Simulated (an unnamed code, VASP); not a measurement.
This is a calculation of BiSe for the unnamed code.

input.yaml

```yaml
crystal:
  lattice:
    - [0.0, 3.0537404032, 3.0537404032]
    - [3.0537404032, 0.0, 3.0537404032]
    - [3.0537404032, 3.0537404032, 0.0]
  atoms:
    - { symbol: Bi, position: [0.0, 0.0, 0.0] }
    - { symbol: Se, position: [0.5, 0.5, 0.5] }
hamiltonian:
  xc: pbe
  pseudopotentials: { kind: paw }
kpoints:
  mp_grid: { grid: [8, 8, 8] }
scf:
  occupations: { method: fermi_dirac, width: 0.05 }
output:
  forces: true
  stress: true
  eigenvalues: true
```

Potentials or basis: unnamed-code PAW.

Command:

```sh
$ dft run input.yaml --threads 1 --pin off --max-ram 3584MiB --backend cpu --events-out ev --progress --plain --runs-dir out
```

Q: Set up the same calculation for VASP 6.6.1. Potentials there: VASP PAW PBE potentials, release 64 (Bi_d, Se).

A: As run (the cutoff follows the program's own potentials):

The input INCAR:

```
ALGO = Normal ; EDIFF = 1E-7
ENCUT = 520 ; GGA = PE
ISIF = 2 ; ISMEAR = -1
LASPH = T ; LCHARG = F
LREAL = F ; LWAVE = F
NBANDS = 18 ; NELM = 60
PREC = Accurate ; SIGMA = 0.05
```

Contents of KPOINTS:

```
k-points
0
Gamma
  8 8 8
```

POSCAR

```
BiSe
1.0
    0.0000000000      3.0537404032      3.0537404032
    3.0537404032      0.0000000000      3.0537404032
    3.0537404032      3.0537404032      0.0000000000
Bi Se
1 1
Direct
    0.0000000000      0.0000000000      0.0000000000
    0.5000000000      0.5000000000      0.5000000000
```

Potentials or basis: VASP PAW PBE potentials, release 64 (Bi_d, Se).

Run with:

```sh
$ cat potpaw_PBE.64/Bi_d/POTCAR potpaw_PBE.64/Se/POTCAR > POTCAR
$ mpirun -np 1 vasp_std > vasp.out
```

Both were run:

|  | VASP | unnamed code | unnamed code less VASP |
| --- | --- | --- | --- |
| gap on the k mesh at the Fermi level (eV) | none | none | - |
| pressure (GPa) | 1.7 | 1.7 | +0.01 |

A gap of «none» marks a metal or a gap that the smearing closes. With one functional, cell and mesh, what is left measures potentials, basis and numerics. The two sets of potentials don't hold the same shells in valence.

Caveats: spin-orbit coupling is left out, which moves the levels of the heavy elements.

Run times:

- unnamed code: 1.5 s of wall time on 1 thread of an Intel Xeon at 2.3 GHz, started by `dft run input.yaml --threads 1 --pin off --max-ram 3584MiB --backend cpu --events-out ev --progress --plain --runs-dir out`.

Each run was timed once on a shared host, so it is rough. A time includes anything else that the run computed. The unnamed code was a development build. These times show the scale of the cost.
